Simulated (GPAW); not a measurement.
Write an ASE script for GPAW 26.7.0 that does the following.

| Item | Value |
| --- | --- |
| Task | single point |
| Functional | WC |
| Potentials or basis | PAW data sets generated in the run's folder for this functional |
| Cutoff | 450 eV |
| Basis | pw |
| k mesh | 9 × 9 × 1 |
| Occupations | fermi-dirac, width 0.05 eV |
| Spin | no spin polarisation |
| Maxiter | 150 |
| Dipole layer | yes |

The structure of Nb2InS4 lies in POSCAR:

```
Nb2InS4
1.0
    3.3388606147      0.0000000000      0.0000000000
   -1.6694303074      2.8915381120      0.0000000000
    0.0000000000      0.0000000000     26.8755988959
S Nb S In S Nb S
1 1 1 1 1 1 1
Direct
    0.3333333300      0.6666666600      0.2790635487
    0.6666666700      0.3333333400      0.3372946485
    0.3333333300      0.6666666600      0.3955257484
    0.3333333300      0.6666666600      0.5000000000
    0.3333333300      0.6666666600      0.6044742516
    0.6666666700      0.3333333400      0.6627053515
    0.3333333300      0.6666666600      0.7209364513
```

The cell isn't the ideal one: the (0 0 1) slab of NbInS2, cut from the database cell, not relaxed.

The input as run:

run.py

```python
import numpy as np
from ase.dft.bandgap import bandgap
from ase.io import read, write
from gpaw import GPAW, PW, setup_paths

setup_paths.insert(0, '.')

atoms = read('POSCAR')
atoms.pbc = (True, True, False)

calc = GPAW(mode=PW(450),
            xc='WC',
            kpts={'size': (9, 9, 1), 'gamma': True},
            occupations={'name': 'fermi-dirac', 'width': 0.05},
            nbands=54,
            convergence={'density': 1e-05, 'energy': 1e-05},
            maxiter=150,
            poissonsolver={'dipolelayer': 'xy'},
            txt='gpaw.txt')
atoms.calc = calc
energy = atoms.get_potential_energy()
forces = atoms.get_forces()
calc.write('gs.gpw')
write('result.traj', atoms)
print(f'Energy: {energy:.6f} eV')
print('Forces (eV/A):')
print(forces.round(4))
print('Fermi level:', round(calc.get_fermi_level(), 4), 'eV')
print(f'Gap: {bandgap(calc)[0]:.4f} eV, direct: {bandgap(calc, direct=True)[0]:.4f} eV')

v = calc.get_electrostatic_potential().mean(axis=(0, 1))
z = np.arange(len(v)) * atoms.cell[2, 2] / len(v)
ef = calc.get_fermi_level()
np.savetxt('planar.dat', np.c_[z, v], fmt='%.4f')
below, above = np.interp([1.5, atoms.cell[2, 2] - 1.5], z, v) - ef
print(f'Work functions: bottom {below:.4f} eV, top {above:.4f} eV')
print('Dipole moment:', *calc.get_dipole_moment().round(5), 'e A')
```

Potentials or basis: PAW data sets generated in the run's folder for this functional, pw.

Command:

```console
$ gpaw-setup -f WC In Nb S
$ OMP_NUM_THREADS=1 python run.py
```

It gave:

| Property | Result |
| --- | --- |
| Largest force | 0.570 eV/Å |
| Band gap on the k mesh | none (metal or under the smearing width) |
| Dipole across the slab | 0.00 e·Å |
| Work function of the upper face | 5.97 eV |
| Work function of the lower face | 5.97 eV |

Run time: 89 s on 1 thread of Arm Neoverse V2, on a shared host, peak memory 0.29 GiB.
